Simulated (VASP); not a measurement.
# WS2 in VASP: a series of runs

The runs below take WS2 through relaxation of cell and atoms, with PBE, PBE+D3(BJ).

Everything below comes from runs of VASP 6.6.1. Logs are shortened: lines on timing, memory, paths and dates and some standing lists are left out, and cuts for length are marked.

## (1) The slab as given

The cell holds a slab with vacuum, 3 atoms: a = 3.180 Å, b = 3.180 Å, c = 21.125 Å, α = 90.00°, β = 90.00°, γ = 120.00°.

## (2) Relaxation of cell and atoms, PBE

File INCAR:

```
SYSTEM = WS2
PREC = Accurate ; ENCUT = 600
EDIFF = 1E-6 ; ISMEAR = 0
SIGMA = 0.03 ; LREAL = .False.
LASPH = .True. ; NELM = 80
ALGO = Normal ; ISIF = 3
LWAVE = .False. ; LCHARG = .False.
GGA = PE ; IBRION = 2
NSW = 90 ; EDIFFG = -0.01
LATTICE_CONSTRAINTS = .TRUE. .TRUE. .FALSE.
```

File KPOINTS:

```
Automatic mesh
0
Gamma
  12 12 1
  0 0 0
```

File POSCAR:

```
WS2
1.0
    3.1800000000      0.0000000000      0.0000000000
   -1.5900000000      2.7539607800      0.0000000000
    0.0000000000      0.0000000000     21.1250000000
S W
2 1
Direct
    0.3333333300      0.6666666700      0.4260355000
    0.3333333300      0.6666666700      0.5739645000
    0.6666666700      0.3333333300      0.5000000000
```

Potentials or basis: VASP PAW PBE potentials, release 64 (S, W_sv).

Started as:

```
> cat potpaw_PBE.64/S/POTCAR potpaw_PBE.64/W_sv/POTCAR > POTCAR
> mpirun -np 1 vasp_std > vasp.out
```

OUTCAR:

```text
SYSTEM = WS2
   PREC = Accurate
   ENCUT = 600
   EDIFF = 1E-6
   ISMEAR = 0
   LREAL = .False.
   LASPH = .True.
   NELM = 80
   ISIF = 3
   GGA = PE
   IBRION = 2
   NSW = 90
   EDIFFG = -0.01

 ion  position               nearest neighbor table
   1  0.333  0.667  0.426-   3 2.41   3 2.41   3 2.41
   2  0.333  0.667  0.574-   3 2.41   3 2.41   3 2.41
   3  0.667  0.333  0.500-   1 2.41   2 2.41   1 2.41   2 2.41   1 2.41   2 2.41

  LATTYP: Found a hexagonal cell.
 ALAT       =     3.1800000000
 C/A-ratio  =     6.6430817610

  Lattice vectors:

 A1 = (   3.1800000000,   0.0000000000,   0.0000000000)
 A2 = (  -1.5900000000,   2.7539607800,   0.0000000000)
 A3 = (   0.0000000000,   0.0000000000,  21.1250000000)

Analysis of symmetry for initial positions (statically):
=====================================================================
 Subroutine PRICEL returns:
 Original cell was already a primitive cell.

 Routine SETGRP: Setting up the symmetry group for a
 hexagonal supercell.

 Subroutine GETGRP returns: Found 12 space group operations
 (whereof 12 operations were pure point group operations)
 out of a pool of 24 trial point group operations.

The static configuration has the point symmetry D_3h.

Analysis of symmetry for dynamics (positions and initial velocities):
=====================================================================
 Subroutine PRICEL returns:
 Original cell was already a primitive cell.

 Routine SETGRP: Setting up the symmetry group for a
 hexagonal supercell.

 Subroutine GETGRP returns: Found 12 space group operations
 (whereof 12 operations were pure point group operations)
 out of a pool of 24 trial point group operations.

The dynamic configuration has the point symmetry D_3h.

 Subroutine INISYM returns: Found 12 space group operations
 (whereof 12 operations are pure point group operations),
 and found     1 'primitive' translations

----------------------------------------------------------------------------------------

                                     Primitive cell

  volume of cell :     185.0042

  direct lattice vectors                    reciprocal lattice vectors
     3.180000000  0.000000000  0.000000000     0.314465409  0.181556689  0.000000000
    -1.590000000  2.753960780  0.000000000     0.000000000  0.363113377  0.000000000
     0.000000000  0.000000000 21.125000000     0.000000000  0.000000000  0.047337278

  length of vectors
     3.180000000  3.179999997 21.125000000     0.363113377  0.363113377  0.047337278

  position of ions in fractional coordinates (direct lattice)
     0.333333330  0.666666670  0.426035500
     0.333333330  0.666666670  0.573964500
     0.666666670  0.333333330  0.500000000

  ion indices of the primitive-cell ions
   primitive index   ion index
                 1           1
                 2           2
                 3           3

----------------------------------------------------------------------------------------

 KPOINTS: Automatic mesh

Automatic generation of k-mesh.
 Grid dimensions read from file:
 generate k-points for:   12   12    1

 Generating k-lattice:

  Cartesian coordinates                     Fractional coordinates (reciprocal lattice)
     0.026205451  0.015129724  0.000000000     0.083333333  0.000000000  0.000000000
     0.000000000  0.030259448  0.000000000     0.000000000  0.083333333  0.000000000
     0.000000000  0.000000000  0.047337278     0.000000000  0.000000000  1.000000000

  Length of vectors
     0.030259448  0.030259448  0.047337278

  Shift w.r.t. Gamma in fractional coordinates (k-lattice)
     0.000000000  0.000000000  0.000000000

 Subroutine IBZKPT returns following result:
 ===========================================

 Found     19 irreducible k-points:

 Following reciprocal coordinates:
            Coordinates               Weight
  0.000000  0.000000  0.000000      1.000000
  0.083333  0.000000  0.000000      6.000000
  0.166667  0.000000  0.000000      6.000000
  0.250000  0.000000  0.000000      6.000000
  0.333333  0.000000  0.000000      6.000000
  0.416667  0.000000  0.000000      6.000000
[... 11 lines left out ...]
  0.333333  0.250000  0.000000     12.000000
  0.333333  0.333333  0.000000      2.000000
   k-points           NKPTS =     19   k-points in BZ     NKDIM =     19   number of bands    NBANDS=     17
   number of dos      NEDOS =    301   number of ions     NIONS =      3
   total plane-waves  NPLWV = 141120
   dimension x,y,z NGX =    28 NGY =   28 NGZ =  180
   dimension x,y,z NGXF=    56 NGYF=   56 NGZF=  360
   ions per type =               2   1
   NGX,Y,Z   is equivalent  to a cutoff of  14.64, 14.64, 14.17 a.u.
   NGXF,Y,Z  is equivalent  to a cutoff of  29.28, 29.28, 28.33 a.u.
 SYSTEM =  WS2
   PREC   = accura    normal or accurate (medium, high low for compatibility)
   ISTART =      0    job   : 0-new  1-cont  2-samecut
   ICHARG =      2    charge: 1-file 2-atom 10-const
   ISPIN  =      1    spin polarized calculation?
   LNONCOLLINEAR =      F non collinear calculations
   LSORBIT =      F    spin-orbit coupling
   LASPH  =      T    aspherical Exc in radial PAW
   ENCUT  =  600.0 eV  44.10 Ry    6.64 a.u.   6.35  6.35 42.19*2*pi/ulx,y,z
   NELM   =     80;   NELMIN=  2; NELMDL= -5     # of ELM steps
   EDIFF  = 0.1E-05   stopping-criterion for ELM
   LREAL  =      F    real-space projection
   EDIFFG = -.1E-01   stopping-criterion for IOM
   NSW    =     90    number of steps for IOM
   IBRION =      2    ionic relax: 0-MD 1-quasi-New 2-CG
   NFREE  =      1    steps in history (QN), initial steepest desc. (CG)
   ISIF   =      3    stress and relaxation
   ISYM   =      2    0-nonsym 1-usesym 2-fastsym
   POTIM  = 0.5000    time-step for ionic-motion
   TEBEG  =    0.0;   TEEND  =   0.0 temperature during run
   PSTRESS=    0.0 pullay stress
   NELECT =      26.0000    total number of electrons
   NUPDOWN=      -1.0000    fix difference up-down
   EMIN   =  10.00;   EMAX   =-10.00  energy-range for DOS
   EFERMI =   0.00;   METHOD = LEGACY
   ISMEAR =     0;   SIGMA  =   0.03  broadening in eV -4-tet -1-fermi 0-gaus
   EFERMI_NEDOS =   21; number of points for ismear=-14 and -15
   IALGO  =     38    algorithm
   IMIX   =      4    mixing-type and parameters
     AMIX     =   0.40;   BMIX     =  1.00
     AMIX_MAG =   1.60;   BMIX_MAG =  1.00
  volume/ion in A,a.u.               =      61.67       416.16
  Fermi-wavevector in a.u.,A,eV,Ry     =   0.851149  1.608438  9.856796  0.724454
  Thomas-Fermi vector in A             =   1.967237
   LORBIT       =      0    0 simple, 1 ext, 2 COOP (PROOUT), +10 PAW based schemes
   GGA     = PE    functional components
   LHFCALC =     F    Hartree Fock is set to
   AEXX    =    0.0000 exact exchange contribution
   IVDW    =     0    specifies the selected vdW correction
   LEPSILON=     F    determine dielectric tensor
   LRPA    =     F    only Hartree local field effects (RPA)
 conjugate gradient relaxation of ions
 non-spin polarized calculation
 Gauss-broadening in eV      SIGMA  =   0.03
  energy-cutoff  :      600.00
  volume of cell :      185.00
 maximum number of plane-waves:      6213
 NGX is ok and might be reduce to    28
   NGX = 13   NGY = 13   NGZ = 85

--------------------------------------- Ionic step        1  -------------------------------------------

 number of electron      26.0000000 magnetization

 Free energy of the ion-electron system (eV)
  ---------------------------------------------------
  ext. energy  EPLUGINS =         0.00000000
  ---------------------------------------------------
  free energy    TOTEN  =       -23.67203585 eV

  energy without entropy =      -23.67203585  energy(sigma->0) =      -23.67203585

------------------------ aborting loop because EDIFF is reached ----------------------------------------

  FORCE on cell =-STRESS in cart. coord.  units (eV):
  Direction    XX          YY          ZZ          XY          YZ          ZX
  --------------------------------------------------------------------------------------
  -------------------------------------------------------------------------------------
  Total        0.4847973      0.4847973      0.6973062      0.0000000      0.0000000      0.0000000
  in kB        4.1984516      4.1984516      6.0388256      0.0000000      0.0000000      0.0000000
  external PRESSURE =       4.8119096 kB  Pullay stress =       0.0000000 kB

 VOLUME and BASIS-vectors are now :
 -----------------------------------------------------------------------------
  energy-cutoff  :      600.00
  volume of cell :      185.00
      direct lattice vectors                 reciprocal lattice vectors
     3.180000000  0.000000000  0.000000000     0.314465409  0.181556689  0.000000000
    -1.590000000  2.753960780  0.000000000     0.000000000  0.363113377  0.000000000
     0.000000000  0.000000000 21.125000000     0.000000000  0.000000000  0.047337278
[... 112 lines left out ...]
 POSITION                                       TOTAL-FORCE (eV/Angst)
 -----------------------------------------------------------------------------------
     -0.00000      1.84115      8.99274         0.000000      0.000000     -0.019469
     -0.00000      1.84115     12.13226         0.000000      0.000000      0.019469
      1.59449      0.92058     10.56250        -0.000000     -0.000000      0.000000
 -----------------------------------------------------------------------------------
    total drift:                               -0.000002      0.000001      0.000000

  FREE ENERGIE OF THE ION-ELECTRON SYSTEM (eV)
  ---------------------------------------------------
  free  energy   TOTEN  =       -23.6750812196 eV

  energy  without entropy=      -23.6750812196  energy(sigma->0) =      -23.67508122

--------------------------------------- Ionic step        5  -------------------------------------------

 number of electron      26.0000000 magnetization

 Free energy of the ion-electron system (eV)
  ---------------------------------------------------
  ext. energy  EPLUGINS =         0.00000000
  ---------------------------------------------------
  free energy    TOTEN  =       -23.67512094 eV

  energy without entropy =      -23.67512094  energy(sigma->0) =      -23.67512094

 E-fermi :  -1.8785     XC(G=0):  -3.6626

 val. band max:       -2.0979376680   @ k =   0.3333   0.3333   0.0000
 cond. band min:      -0.2837617420   @ k =   0.3333   0.3333   0.0000
 fundamental gap:      1.8141759261
 Fermi energy:        -1.8785279661

 k-point     1 :       0.0000    0.0000    0.0000
  band No.  band energies     occupation
      1     -76.1397      2.00000
      2     -40.3684      2.00000
      3     -40.2242      2.00000
      4     -40.2242      2.00000
      5     -16.8157      2.00000
      6     -15.2021      2.00000
[... 9 lines left out ...]
     16       0.9203      0.00000
     17       0.9203      0.00000
[... 380 lines left out ...]
 POSITION                                       TOTAL-FORCE (eV/Angst)
 -----------------------------------------------------------------------------------
     -0.00000      1.84016      8.99110         0.000000     -0.000000      0.000848
     -0.00000      1.84016     12.13390         0.000000     -0.000000     -0.000848
      1.59363      0.92008     10.56250        -0.000000      0.000000     -0.000000
 -----------------------------------------------------------------------------------
    total drift:                               -0.000002      0.000001      0.000000

  FREE ENERGIE OF THE ION-ELECTRON SYSTEM (eV)
  ---------------------------------------------------
  free  energy   TOTEN  =       -23.6751209436 eV

  energy  without entropy=      -23.6751209436  energy(sigma->0) =      -23.67512094

 reached required accuracy - stopping structural energy minimisation
```

Wall time 5.4 min (1 thread of Intel Xeon Platinum 8488C (Sapphire Rapids), shared host); peak memory 0.41 GiB.

Results:

```yaml
Free_energy: -23.6751 eV
Relaxed_volume: 61.95 Å³/atom
Relaxed_cell: a = 3.187 Å, b = 3.187 Å, c = 21.125 Å, α = 90.00°, β = 90.00°, γ = 120.00°
Space_group_after_relaxing_to_0.05_Å: P-6m2 (No. 187)
Energy_gained_by_relaxing: 1.0 meV/atom
Ionic_steps: 5
Band_gap_on_the_k_mesh: 1.81 eV, direct
```

The path:
| step | energy change (eV) | largest force (eV/Å) | pressure (GPa) | volume (Å³) |
| --- | --- | --- | --- | --- |
| 1 | 0.0000 | 0.2261 | 0.48 | 185.00 |
| 2 | 0.0011 | 0.1574 | -0.54 | 187.90 |
| 3 | -0.0028 | 0.0469 | 0.00 | 186.33 |
| 4 | -0.0030 | 0.0195 | 0.00 | 186.05 |
| 5 | -0.0031 | 0.0008 | -0.01 | 185.85 |

Final structure:
```
CELL_PARAMETERS angstrom
3.18726 0.00000 0.00000
-1.59363 2.76025 0.00000
0.00000 0.00000 21.12500
ATOMIC_POSITIONS crystal
S 0.33333 0.66667 0.42561
S 0.33333 0.66667 0.57439
W 0.66667 0.33333 0.50000
```

Caveat: spin-orbit coupling is left out, which moves the levels of the heavy elements. PBE usually gives volumes a little too large and moduli too small.

## (3) Relaxation of cell and atoms, PBE

This run uses another cell than the first one, of 61.95 Å³/atom, 1.005 times its volume.

File INCAR:

```
SYSTEM = WS2
PREC = Accurate ; ENCUT = 600
EDIFF = 1E-7 ; ISMEAR = 0
SIGMA = 0.03 ; LREAL = .False.
LASPH = .True. ; NELM = 80
ALGO = Normal ; ISIF = 3
LWAVE = .False. ; LCHARG = .False.
GGA = PE ; IBRION = 2
NSW = 90 ; EDIFFG = -0.005
LATTICE_CONSTRAINTS = .TRUE. .TRUE. .FALSE.
```

KPOINTS is that of step 2.

File POSCAR:

```
WS2                                     
1.0
    3.1872567777      0.0000000000      0.0000000000
   -1.5936283888      2.7602453338      0.0000000000
    0.0000000000      0.0000000000     21.1250000000
  S               W             
     2     1
Direct
     0.3333333300000021    0.6666666699999979    0.4256141043553729
     0.3333333300000021    0.6666666699999979    0.5743858956446269
     0.6666666699999979    0.3333333300000021    0.5000000000000000
```

Potentials or basis: VASP PAW PBE potentials, release 64 (S, W_sv).

Started as:

```
> cat potpaw_PBE.64/S/POTCAR potpaw_PBE.64/W_sv/POTCAR > POTCAR
> mpirun -np 1 vasp_std > vasp.out
```

OUTCAR:

```text
SYSTEM = WS2
   PREC = Accurate
   ENCUT = 600
   EDIFF = 1E-7
   ISMEAR = 0
   LREAL = .False.
   LASPH = .True.
   NELM = 80
   ISIF = 3
   GGA = PE
   IBRION = 2
   NSW = 90
   EDIFFG = -0.005

 ion  position               nearest neighbor table
   1  0.333  0.667  0.426-   3 2.42   3 2.42   3 2.42
   2  0.333  0.667  0.574-   3 2.42   3 2.42   3 2.42
   3  0.667  0.333  0.500-   1 2.42   2 2.42   1 2.42   2 2.42   1 2.42   2 2.42
[... 572 lines left out ...]

  FORCE on cell =-STRESS in cart. coord.  units (eV):
  Direction    XX          YY          ZZ          XY          YZ          ZX
  --------------------------------------------------------------------------------------
  -------------------------------------------------------------------------------------
  Total        0.0054978      0.0054978     -0.0126751      0.0000000      0.0000000     -0.0000000
  in kB        0.0473955      0.0473955     -0.1092697      0.0000000      0.0000000     -0.0000000
  external PRESSURE =      -0.0048262 kB  Pullay stress =       0.0000000 kB

 VOLUME and BASIS-vectors are now :
 -----------------------------------------------------------------------------
  energy-cutoff  :      600.00
  volume of cell :      185.85
      direct lattice vectors                 reciprocal lattice vectors
     3.187256778  0.000000000  0.000000000     0.313749431  0.181143319  0.000000000
    -1.593628389  2.760245334  0.000000000     0.000000000  0.362286637  0.000000000
     0.000000000  0.000000000 21.125000000     0.000000000  0.000000000  0.047337278

 POSITION                                       TOTAL-FORCE (eV/Angst)
 -----------------------------------------------------------------------------------
     -0.00000      1.84016      8.99110         0.000000     -0.000000      0.001148
     -0.00000      1.84016     12.13390         0.000000     -0.000000     -0.001148
      1.59363      0.92008     10.56250        -0.000000      0.000000     -0.000000
 -----------------------------------------------------------------------------------
    total drift:                               -0.000002      0.000001      0.000000

  FREE ENERGIE OF THE ION-ELECTRON SYSTEM (eV)
  ---------------------------------------------------
  free  energy   TOTEN  =       -23.6751606938 eV

  energy  without entropy=      -23.6751606938  energy(sigma->0) =      -23.67516069

 reached required accuracy - stopping structural energy minimisation
```

OSZICAR:

```text
N       E                     dE             d eps       ncg     rms          rms(c)
DAV:   1     0.202422618538E+03    0.20242E+03   -0.14420E+04   798   0.137E+03
DAV:   2    -0.778432474568E+01   -0.21021E+03   -0.20691E+03   851   0.277E+02
DAV:   3    -0.248044387413E+02   -0.17020E+02   -0.16948E+02   909   0.806E+01
[... 16 lines left out ...]
DAV:  20    -0.236751581036E+02   -0.14149E-05   -0.82144E-08   593   0.949E-04    0.105E-03
DAV:  21    -0.236751592508E+02   -0.11472E-05   -0.44811E-08   512   0.805E-04    0.107E-03
DAV:  22    -0.236751598620E+02   -0.61113E-06   -0.11365E-08   513   0.466E-04    0.407E-04
DAV:  23    -0.236751605988E+02   -0.73685E-06   -0.21257E-08   582   0.448E-04    0.803E-04
DAV:  24    -0.236751606938E+02   -0.95017E-07   -0.25014E-09   370   0.284E-04
   1 F= -.23675161E+02 E0= -.23675161E+02  d E =-.236752E+02
```

CONTCAR:

```text
WS2
   1.00000000000000
     3.1872567777000000    0.0000000000000000    0.0000000000000000
    -1.5936283888000000    2.7602453337999999    0.0000000000000000
     0.0000000000000000    0.0000000000000000   21.1250000000000000
  S               W
     2     1
Direct
     0.3333333300000021    0.6666666699999979    0.4256141043553754
     0.3333333300000021    0.6666666699999979    0.5743858956446246
     0.6666666699999979    0.3333333300000021    0.5000000000000000

  0.00000000E+00  0.00000000E+00  0.00000000E+00
  0.00000000E+00  0.00000000E+00  0.00000000E+00
  0.00000000E+00  0.00000000E+00  0.00000000E+00
```

It took 2.3 min on 1 thread of Intel Xeon Platinum 8488C (Sapphire Rapids), shared host; peak memory 0.39 GiB.

Results:

- Free energy: -23.6752 eV
- Band gap on the k mesh: 1.81 eV, direct

Final structure:
```
CELL_PARAMETERS angstrom
3.18726 0.00000 0.00000
-1.59363 2.76025 0.00000
0.00000 0.00000 21.12500
ATOMIC_POSITIONS crystal
S 0.33333 0.66667 0.42561
S 0.33333 0.66667 0.57439
W 0.66667 0.33333 0.50000
```

Caveat: the relaxation stopped at its first step, so nothing moved; spin-orbit coupling is left out, which moves the levels of the heavy elements.

(Continued in part 2 of 2.)
